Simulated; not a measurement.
Crystal: MoW.

```
W Mo
1.0
     1.57928   -2.23430    0.00000
     1.57928    2.23430    0.00000
     0.00000    0.00000    4.48659
W Mo
1 1
Direct
  0.50000 0.50000 0.50000
  0.00000 0.00000 0.00000
```

The cell comes from a database or a generator and needn't be the stable form of this composition.

* Program: an electronic-structure code
* Task: phonons
* Functional: PBEsol
* Potentials or basis: built-in PAW
* Cutoff: 420 eV (not typed: the program's choice for these potentials)
* k mesh: 10 × 10 × 6
* Occupations: fermi-dirac, width 0.05 eV
* Spin: no spin polarisation
* q mesh: 2 × 2 × 2
* Path: [["G", "X", "S", "R", "A", "Z", "G", "Y", "X1", "A1", "T", "Y"], ["Z", "T"]]
* Points for each segment of the path: 8

Is this structure dynamically stable at this level, and how far does the spectrum reach?

Yes, as far as this q mesh shows: no mode on the path is imaginary. The highest frequency is 253 cm⁻¹.

A q mesh this small can miss soft modes between its points.

Caveat: the q mesh is small, so phonon branches between its points and thermal values are rough.

Run time: the PBEsol phonon run behind this took 1.9 min of wall time on 2 threads of AMD EPYC 7R43 (Zen 3), with a peak memory of 0.72 GiB. Command: `dft run input.yaml --threads 2 --pin off --max-ram 5632MiB --backend cpu --events-out ev --progress --plain --runs-dir out`. The host was shared, so the time is rough. The program was a development build.
